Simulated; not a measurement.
Rough cost of magnetic runs on CrB2 (P6/mmm), 2 threads of Arm Neoverse V1, on a shared host.

```xyz
3
Lattice="2.9700 0.0000 0.0000 -1.4850 2.5721 0.0000 0.0000 0.0000 3.0700" Properties=species:S:1:pos:R:3 pbc="T T T"
Cr    0.0000    0.0000    0.0000
B     0.0000    1.7147    1.5350
B     1.4850    0.8574    1.5350
```

```csv
run,"functional, mesh",k points solved,bands,iterations,wall time (s),peak memory (GiB)
"PAW: volume scaled by 0.66, start moments a quarter as large","LDA, 13×13×11",126,15,19,5.6,0.32
LAPW: volume scaled by 0.66,"LDA, 13×13×11",126,21,19,40,0.59
LAPW: volume scaled by 0.86,"LDA, 13×13×11",126,18,48,150,0.76
"PAW: volume scaled by 1.04, no spin polarisation","LDA, 13×13×11",126,14,7,1.6,0.32
"PAW: volume scaled by 0.86, no spin polarisation","LDA, 13×13×11",126,14,6,1.3,0.31
"PAW: volume scaled by 1.25, no spin polarisation","LDA, 13×13×11",126,14,7,2.3,0.33
PAW: volume scaled by 0.92,"LDA, 13×13×11",126,16,17,5.9,0.34
"PAW: volume scaled by 1.1, no spin polarisation","LDA, 13×13×11",126,14,7,1.6,0.32
"PAW: volume scaled by 0.92, no spin polarisation","LDA, 13×13×11",126,14,6,1.3,0.31
```

**Question.** Roughly how much dearer is an iteration by LAPW than by PAW among the runs with the first row's mesh and spin treatment (collinear)?

**Answer.** About 8 times (medians of wall time over iterations; times from a shared host are rough).
